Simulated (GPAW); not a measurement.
# TePd (P6_3/mmc) in GPAW: settings compared, part 2 of 2

GPAW 26.7.0. Earlier steps stand in the parts before.

## (3) Relaxation of cell and atoms, PBE

Contents of run.py:

```python
from ase.filters import FrechetCellFilter
from ase.io import read, write
from ase.optimize import BFGS
from gpaw import GPAW, PW

atoms = read('POSCAR')

calc = GPAW(mode=PW(600),
            xc='PBE',
            kpts={'size': (5, 5, 3), 'gamma': True},
            occupations={'name': 'fermi-dirac', 'width': 0.05},
            nbands=39,
            convergence={'density': 1e-05, 'forces': 0.0001},
            maxiter=150,
            txt='gpaw.txt')
atoms.calc = calc
opt = BFGS(FrechetCellFilter(atoms), trajectory='relax.traj', logfile='-')
done = opt.run(fmax=0.02, steps=60)
calc.write('gs.gpw')
write('result.traj', atoms)
print('Converged:', done)
print('Cell:', atoms.cell.cellpar().round(4))
print('Volume:', round(atoms.get_volume(), 4))
print(atoms.get_scaled_positions().round(5))
```

Contents of POSCAR:

```
TePd
1.0
    4.1521000000      0.0000000000      0.0000000000
   -2.0760500000      3.5958240791      0.0000000000
    0.0000000000      0.0000000000      5.6719000000
Te Pd
2 2
Direct
    0.6666666667      0.3333333333      0.7500000000
    0.3333333333      0.6666666667      0.2500000000
    0.0000000000      0.0000000000      0.5000000000
    0.0000000000      0.0000000000      0.0000000000
```

Potentials or basis: GPAW PAW data sets (gpaw-data 1.2.1), pw.

Launch:

```
$ OMP_NUM_THREADS=1 python run.py
```

It converged, with:

```yaml
Free_energy: -15.6084 eV
Relaxed_volume: 21.96 Å³/atom
Relaxed_cell: a = 4.206 Å, b = 4.206 Å, c = 5.736 Å, α = 90.00°, β = 90.00°, γ = 120.00°
Space_group_after_relaxing_to_0.05_Å: P6_3/mmc (No. 194)
Energy_gained_by_relaxing: 9.5 meV/atom
Ionic_steps: 4
Pressure_after_relaxing: 0.0 GPa
Band_gap_on_the_k_mesh: none (metal or under the smearing width)
```

Stress tensor (GPa, compression positive):
```
 0.07  0.00  0.00
 0.00  0.07  0.00
 0.00  0.00 -0.12
```

The path:
| step | energy change (eV) | largest force (eV/Å) | pressure (GPa) | volume (Å³) |
| --- | --- | --- | --- | --- |
| 1 | 0.0000 | 0.0000 | 4.00 | 84.68 |
| 2 | -0.0110 | 0.0000 | 3.33 | 85.16 |
| 3 | -0.0378 | 0.0000 | 0.17 | 87.71 |
| 4 | -0.0379 | 0.0000 | 0.00 | 87.86 |

Final structure:
```
Te Pd
1.0
     4.20553    0.00000    0.00000
    -2.10276    3.64209    0.00000
     0.00000    0.00000    5.73588
Te Pd
2 2
Direct
  0.66667 0.33333 0.75000
  0.33333 0.66667 0.25000
  0.00000 0.00000 0.50000
  0.00000 0.00000 0.00000
```

Levels at points of the mesh, in eV from the Fermi level:
| k point | band 19 | band 20 | band 21 | band 22 | band 23 | band 24 | band 25 | band 26 |
| --- | --- | --- | --- | --- | --- | --- | --- | --- |
| (0.00, 0.00, 0.00) | -1.19 | -1.19 | -0.38 | 0.31 | 1.56 | 1.56 | 2.32 | 2.98 |

Caveat: the k mesh is coarse (spacing up to 0.37 Å⁻¹), so the values aren't converged; the real-space grid changes only in steps as the cell moves.

## (4) Relaxation of cell and atoms, PBE+D3

Edit run.py of step 3 so:

```diff
@@ -1 +1,2 @@
+from ase.calculators.mixing import SumCalculator
 from ase.filters import FrechetCellFilter
@@ -3,2 +4,3 @@
 from ase.optimize import BFGS
+from dftd3.ase import DFTD3
 from gpaw import GPAW, PW
@@ -15,3 +17,3 @@
             txt='gpaw.txt')
-atoms.calc = calc
+atoms.calc = SumCalculator([calc, DFTD3(method='pbe', damping='d3zero')])
 opt = BFGS(FrechetCellFilter(atoms), trajectory='relax.traj', logfile='-')
```

POSCAR is that of step 3.

Potentials or basis: GPAW PAW data sets (gpaw-data 1.2.1), pw.

Launch:

```
$ OMP_NUM_THREADS=1 python run.py
```

gpaw.txt:

```text
__  _  _
 | _ |_)|_||  |
 |__||  | ||/\| - 26.7.0

Input parameters:
  mode=PW(ecut=600.0),
  convergence={'density': 1e-05, 'forces': 0.0001},
  kpts=MonkhorstPack(size=(5, 5, 3), gamma=True),
  maxiter=150,
  nbands=39,
  occupations=Occupations(name='fermi-dirac', width=0.05),
  xc=XC(name='PBE')

Diagonalizing LCAO Hamiltonian
Converting LCAO to pw mode

             Te

       PdTe

       Pd

Atoms  # Å, Bohr magnetons
|   | symbol |         x |        y |        z |    initial magnetic moments |
|---|--------|-----------|----------|----------|-----------------------------|
| 0 |     Te |  2.076050 | 1.198608 | 4.253925 | ( 0.0000,  0.0000,  0.0000) |
| 1 |     Te | -0.000000 | 2.397216 | 1.417975 | ( 0.0000,  0.0000,  0.0000) |
| 2 |     Pd |  0.000000 | 0.000000 | 2.835950 | ( 0.0000,  0.0000,  0.0000) |
| 3 |     Pd |  0.000000 | 0.000000 | 0.000000 | ( 0.0000,  0.0000,  0.0000) |

Unit cell  # Å
| periodic |         x |        y |        z |  lengths |     angles |
|----------|-----------|----------|----------|----------|------------|
|      yes |  4.152100 | 0.000000 | 0.000000 | 4.152100 |  90.000000 |
|      yes | -2.076050 | 3.595824 | 0.000000 | 4.152100 |  90.000000 |
|      yes |  0.000000 | 0.000000 | 5.671900 | 5.671900 | 120.000000 |

Number of symmetries: 12
Symmetry operations  # r_c * U_cc + t_c -> r_c
|    | kind |            matrix            |
|----|------|------------------------------|
|  0 |  σ   |  1, 1, 0,  0,-1, 0,  0, 0, 1 |
[... 415 lines left out ...]
  External:          0.000000
  Xc:               -8.981745
  Entropy:          -0.027193
  Spinorbit:         0.000000
  ----------------------------
  Free energy:     -15.570884
  Extrapolated:    -15.557288
[... 38 lines left out ...]
Forces  # eV/Ang
|        x |        y |        z |
|----------|----------|----------|
|  0.00000 | -0.00000 |  0.00000 |  # Te   0
| -0.00000 |  0.00000 | -0.00000 |  # Te   1
|  0.00000 | -0.00000 |  0.00000 |  # Pd   2
|  0.00000 | -0.00000 |  0.00000 |  # Pd   3

Interpolating wave functions to new cell

             Te

       PdTe

       Pd

Atoms  # Å, Bohr magnetons
|   | symbol |         x |         y |         z |    initial magnetic moments |
|---|--------|-----------|-----------|-----------|-----------------------------|
| 0 |     Te |  2.078980 |  1.200300 |  4.256601 | ( 0.0000,  0.0000,  0.0000) |
| 1 |     Te | -0.000000 |  2.400600 |  1.418866 | ( 0.0000,  0.0000,  0.0000) |
| 2 |     Pd |  0.000000 | -0.000000 |  2.837734 | ( 0.0000,  0.0000,  0.0000) |
| 3 |     Pd | -0.000000 | -0.000000 | -0.000000 | ( 0.0000,  0.0000,  0.0000) |

Unit cell  # Å
| periodic |         x |         y |         z |  lengths |     angles |
|----------|-----------|-----------|-----------|----------|------------|
|      yes |  4.157961 |  0.000000 |  0.000000 | 4.157961 |  90.000000 |
|      yes | -2.078980 |  3.600900 | -0.000000 | 4.157961 |  90.000000 |
|      yes |  0.000000 | -0.000000 |  5.675467 | 5.675467 | 120.000000 |

Number of symmetries: 12
Symmetry operations  # r_c * U_cc + t_c -> r_c
|    | kind |            matrix            |
|----|------|------------------------------|
|  0 |  σ   |  1, 1, 0,  0,-1, 0,  0, 0, 1 |
|  1 |  S6  |  1, 1, 0, -1, 0, 0,  0, 0,-1 |
|  2 |  E   |  1, 0, 0,  0, 1, 0,  0, 0, 1 |
|  3 |  C2  |  1, 0, 0, -1,-1, 0,  0, 0,-1 |
|  4 |  C2  |  0, 1, 0,  1, 0, 0,  0, 0,-1 |
|  5 |  C3  |  0, 1, 0, -1,-1, 0,  0, 0, 1 |
|  6 |  S6  |  0,-1, 0,  1, 1, 0,  0, 0,-1 |
|  7 |  σ   |  0,-1, 0, -1, 0, 0,  0, 0, 1 |
|  8 |  σ   | -1, 0, 0,  1, 1, 0,  0, 0, 1 |
[... 203 lines left out ...]
Forces  # eV/Ang
|        x |        y |        z |
|----------|----------|----------|
|  0.00000 | -0.00000 | -0.00001 |  # Te   0
| -0.00000 |  0.00000 |  0.00001 |  # Te   1
|  0.00000 | -0.00000 |  0.00000 |  # Pd   2
|  0.00000 |  0.00000 |  0.00000 |  # Pd   3

# Writing to gs.gpw (mode='')
```

stdout:

```text
Step          Energy          fmax
BFGS:    0      -17.231782        0.057430
BFGS:    1      -17.231873        0.049501
BFGS:    2      -17.232071        0.014201
Converged: True
Cell: [  4.158    4.158    5.6755  90.      90.     120.    ]
Volume: 84.9754
[[0.66667 0.33333 0.75   ]
 [0.33333 0.66667 0.25   ]
 [0.      0.      0.5    ]
 [0.      0.      0.     ]]
```

Results:

* Free energy: -17.2457 eV
* Relaxed volume: 21.24 Å³/atom
* Relaxed cell: a = 4.158 Å, b = 4.158 Å, c = 5.675 Å, α = 90.00°, β = 90.00°, γ = 120.00°
* Space group after relaxing (to 0.05 Å): P6_3/mmc (No. 194)
* Energy gained by relaxing: 0.1 meV/atom
* Ionic steps: 3
* Pressure after relaxing: 0.0 GPa
* Band gap on the k mesh: none (metal or under the smearing width)
* Dispersion energy per atom: -0.417 eV

Step by step:
| step | energy change (eV) | largest force (eV/Å) | pressure (GPa) | volume (Å³) |
| --- | --- | --- | --- | --- |
| 1 | 0.0000 | 0.0000 | 0.36 | 84.68 |
| 2 | -0.0001 | 0.0000 | 0.30 | 84.73 |
| 3 | -0.0003 | 0.0000 | -0.02 | 84.98 |

Final structure:
```
Te Pd
1.0
     4.15796    0.00000    0.00000
    -2.07898    3.60090    0.00000
     0.00000    0.00000    5.67547
Te Pd
2 2
Cartesian
  2.0790 1.2003 4.2566
  0.0000 2.4006 1.4189
  0.0000 0.0000 2.8377
  0.0000 0.0000 0.0000
```

Levels at points of the mesh, in eV from the Fermi level:
```
           k point  band 18  band 19  band 20  band 21  band 22  band 23  band 24  band 25  band 26  band 27
(0.00, 0.00, 0.00)    -2.29    -1.25    -1.25    -0.41     0.32     1.63     1.63     2.24     3.22     5.10
```

Caveat: the k mesh is coarse (spacing up to 0.37 Å⁻¹), so the values aren't converged; the real-space grid changes only in steps as the cell moves; pairwise dispersion overbinds metals, which lowers pressure and volume.

## (5) Relaxation of cell and atoms, PBE+D3(BJ)

Edit run.py of step 4 so:

```diff
@@ -17,3 +17,3 @@
             txt='gpaw.txt')
-atoms.calc = SumCalculator([calc, DFTD3(method='pbe', damping='d3zero')])
+atoms.calc = SumCalculator([calc, DFTD3(method='pbe', damping='d3bj')])
 opt = BFGS(FrechetCellFilter(atoms), trajectory='relax.traj', logfile='-')
```

POSCAR is that of step 4.

Launch:

```
$ OMP_NUM_THREADS=1 python run.py
```

The run converged. Its results:

```yaml
Free_energy: -17.8633 eV
Relaxed_volume: 21.06 Å³/atom
Relaxed_cell: a = 4.147 Å, b = 4.147 Å, c = 5.656 Å, α = 90.00°, β = 90.00°, γ = 120.00°
Space_group_after_relaxing_to_0.05_Å: P6_3/mmc (No. 194)
Energy_gained_by_relaxing: 0.2 meV/atom
Ionic_steps: 4
Pressure_after_relaxing: 0.1 GPa
Band_gap_on_the_k_mesh: none (metal or under the smearing width)
Dispersion_energy_per_atom: -0.576 eV
```

Stress tensor (GPa, compression positive):
```
 0.15  0.00  0.00
 0.00  0.15  0.00
 0.00  0.00 -0.13
```

Step by step:
```
step  energy change (eV)  largest force (eV/Å)  pressure (GPa)  volume (Å³)
   1              0.0000                0.0000           -0.51        84.68
   2             -0.0002                0.0000           -0.43        84.62
   3             -0.0008                0.0000            0.06        84.25
   4             -0.0009                0.0000            0.06        84.25
```

Final structure:
```
CELL_PARAMETERS angstrom
4.14737 0.00000 0.00000
-2.07368 3.59173 0.00000
0.00000 0.00000 5.65595
ATOMIC_POSITIONS crystal
Te 0.66667 0.33333 0.75000
Te 0.33333 0.66667 0.25000
Pd 0.00000 0.00000 0.50000
Pd 0.00000 0.00000 0.00000
```

Levels at points of the mesh, in eV from the Fermi level:
| k point | band 20 | band 21 | band 22 | band 23 | band 24 | band 25 |
| --- | --- | --- | --- | --- | --- | --- |
| (0.00, 0.00, 0.00) | -1.26 | -0.41 | 0.33 | 1.64 | 1.64 | 2.21 |

Caveat: the k mesh is coarse (spacing up to 0.37 Å⁻¹), so the values aren't converged; the real-space grid changes only in steps as the cell moves; pairwise dispersion overbinds metals, which lowers pressure and volume. Spin-orbit coupling is left out, which matters for the levels of Te.

## (6) Overview

| level | potentials or basis | k mesh | max steps | convergence | mesh quality | gap on the mesh (eV) | pressure (GPa) | relaxed volume (Å³/atom) |
| --- | --- | --- | --- | --- | --- | --- | --- | --- |
| PBEsol+D3 | PAW data sets generated in the run's folder for this functional, pw | 5 × 5 × 4 | 40 | - | not flagged | none | -0.1 | 20.38 |
| PBE | GPAW PAW data sets (gpaw-data 1.2.1), pw | 5 × 5 × 3 | 60 | density=1e-05 forces=0.0001 | coarse | none | 0.0 | 21.96 |
| PBE+D3 | GPAW PAW data sets (gpaw-data 1.2.1), pw | 5 × 5 × 3 | 60 | density=1e-05 forces=0.0001 | coarse | none | 0.0 | 21.24 |
| PBE+D3(BJ) | GPAW PAW data sets (gpaw-data 1.2.1), pw | 5 × 5 × 3 | 60 | density=1e-05 forces=0.0001 | coarse | none | 0.1 | 21.06 |

Alike in all rows: task relaxation of cell and atoms; no spin polarisation; cell relaxed; cutoff (eV) 600; smearing fermi-dirac 0.05 eV.

Caveats: some runs use coarse meshes; the real-space grid changes only in steps as the cell moves; pairwise dispersion overbinds metals, which lowers pressure and volume (some runs).

Total energies depend on the potentials used, so only differences within one code and one set of settings carry meaning.
